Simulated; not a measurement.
## CdF2: the effect of functional

Crystal: CdF2.

```
Cd F
1.0
     0.00000    2.65759    2.65759
     2.65759    0.00000    2.65759
     2.65759    2.65759    0.00000
Cd F
1 2
Cartesian
  0.0000 0.0000 0.0000
  3.9864 3.9864 3.9864
  1.3288 1.3288 1.3288
```

The cell isn't the ideal one: volume scaled by 0.96.

Alike in all runs:

* Program: an electronic-structure code
* Task: single point
* Potentials or basis: all-electron LAPW, scalar-relativistic
* Basis error allowed: 0.002 eV/atom
* k mesh: 9 × 9 × 9
* Occupations: fermi-dirac, width 0.05 eV
* Spin: no spin polarisation

```csv
functional,cutoff,gap on the mesh (eV),pressure (GPa)
LDA,301 eV (chosen from the basis error),?,?
PBEsol,302 eV (chosen from the basis error),3.10,4.6
r2SCAN,302 eV (chosen from the basis error),3.98,5.1
```

**Question.** What does the run with functional LDA give?

**Answer.** gap on the mesh 2.97 eV; pressure -1.2 GPa.

Caveats: an odd mesh through Γ misses points on the zone boundary, where band edges often lie.

Wall time of the runs with 3 atoms in the input: LDA single point, 6.5 s; PBEsol single point, 6.6 s; r2SCAN single point, 8.1 s. They ran on 2 threads of Arm Neoverse V1. This isn't a like-for-like benchmark. The hosts were shared, so the times are rough. The program was a development build.
